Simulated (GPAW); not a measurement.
# AlP: band structure with rSCAN

**Measured values to compare with.**

From a printed reference work, data compilation, for a bulk crystal of AlP at 4.2 K: band gap 2.505 eV (indirect).

AlP:

```xyz
2
Lattice="0.0000 2.7255 2.7255 2.7255 0.0000 2.7255 2.7255 2.7255 0.0000" Properties=species:S:1:pos:R:3 pbc="T T T"
P     4.0882    4.0882    4.0882
Al    0.0000    0.0000    0.0000
```

* Program: GPAW 26.7.0
* Task: band structure
* Functional: rSCAN
* Potentials or basis: GPAW PAW data sets (gpaw-data 1.2.1)
* Cutoff: 600 eV
* Basis: pw
* k mesh: 8 × 8 × 8
* Occupations: fermi-dirac, width 0.05 eV
* Spin: no spin polarisation
* Maxiter: 150
* Band path: GXWKGLUWLK,UX
* Band points: 80

The pressure is 1.1 GPa, the band gap on the k mesh is 1.90 eV, indirect (least direct gap 3.99 eV) and the band gap along the path is 1.90 eV, indirect (least direct gap 3.99 eV).

Levels at the corners of the path, in eV from the valence-band top:
```csv
point,band 1,band 2,band 3,band 4,band 5,band 6,band 7,band 8,band 9
Γ,-12.02,0.00,0.00,0.00,3.99,4.94,4.94,4.94,9.28
X,-9.57,-5.46,-2.20,-2.20,1.90,2.82,12.00,12.00,12.71
W,-9.52,-5.04,-3.30,-2.90,4.71,6.48,6.59,6.95,12.21
K,-9.60,-5.16,-3.54,-1.81,2.79,5.56,9.08,9.39,10.20
Γ,-12.02,0.00,0.00,0.00,3.99,4.94,4.94,4.94,9.28
L,-10.27,-5.70,-0.80,-0.80,3.31,5.20,5.20,8.98,12.12
U,-9.60,-5.16,-3.54,-1.81,2.79,5.56,9.08,9.39,10.20
W,-9.52,-5.04,-3.30,-2.90,4.71,6.48,6.59,6.95,12.21
L,-10.27,-5.70,-0.80,-0.80,3.31,5.20,5.20,8.98,12.12
K,-9.60,-5.16,-3.54,-1.81,2.79,5.56,9.08,9.39,10.20
U,-9.60,-5.16,-3.54,-1.81,2.79,5.56,9.08,9.39,10.20
X,-9.57,-5.46,-2.20,-2.20,1.90,2.82,12.00,12.00,12.71
```

Run time: 100 s on 1 thread of Intel(R) Xeon(R) Processor @ 2.70GHz, with other jobs on the host, peak memory 0.28 GiB.

A measured gap of AlP is 2.505 eV (indirect; 4.2 K; a printed reference work, data compilation); the calculated 1.90 eV misses it by -0.60 eV. The value is that of rSCAN, without temperature or zero-point motion.

Caveat: the PAW data sets were made with another functional, which shifts forces and pressure a little.
